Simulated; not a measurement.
**ZrPbO₃: clamped-ion strain scan**

These are results of DFT PBEsol, scalar-relativistic, plane waves, PAW, not measurements. Cutoff 420 eV, Γ-centred 6×6×6 k-points, Gaussian smearing of 0.05 eV. Spin–orbit coupling is left out, which matters for the heavy elements here. No spin polarisation. Energies are free energies at this smearing, counted from the undisturbed cell; pressure is positive in compression.

Reference structure (relaxed at this level; it needn't be the usual structure):

```xyz
5
Lattice="4.1160 0.0000 0.0000 0.0000 2.9305 2.9974 0.0000 -2.9305 2.9974" Properties=species:S:1:pos:R:3 pbc="T T T"
Zr    2.0580    0.0000    2.9511
Pb    0.0000    0.0000    0.2984
O     2.0580   -1.5605    4.2229
O     2.0580    1.5605    4.2229
O     0.0000    0.0000    2.6504
```

The cell is strained by ε times the Voigt pattern (0, 0, 0, 0, 0, 1) (xx, yy, zz, yz, xz, xy; engineering shear) with fractional coordinates fixed.

| ε | ΔE (meV/atom) | stress summed along the pattern (GPa, tension positive) | pressure (GPa) | gap on the mesh (eV) |
| --- | --- | --- | --- | --- |
| -0.0600 | 11.3 | -4.19 | 0.2 | 2.46 |
| -0.0300 | 2.8 | -2.09 | 0.0 | 2.56 |
| 0.0000 | 0.0 | 0.00 | 0.0 | 2.59 |
| 0.0075 | 0.2 | 0.52 | 0.0 | 2.59 |
| 0.0150 | 0.7 | 1.04 | 0.0 | 2.58 |
| 0.0225 | 1.6 | 1.57 | 0.0 | 2.57 |
| 0.0375 | 4.4 | 2.61 | ? | ? |
| 0.0450 | 6.4 | ? | 0.1 | ? |
| 0.0525 | 8.7 | 3.66 | 0.1 | 2.49 |

By symmetry 0.0600 repeats -0.0600, -0.0450 repeats 0.0450, 0.0300 repeats -0.0300, -0.0150 repeats 0.0150 in energy, with the opposite slope along the path.

Problem. Give the withheld values.

Solution. pressure (GPa) at ε = 0.0375: 0.1; gap on the mesh (eV) at ε = 0.0375: 2.54; stress summed along the pattern (GPa, tension positive) at ε = 0.0450: 3.14; gap on the mesh (eV) at ε = 0.0450: 2.52.

Cost: 9 runs of about 1.6 core-minutes in all, on Arm Neoverse V2 (shared hosts).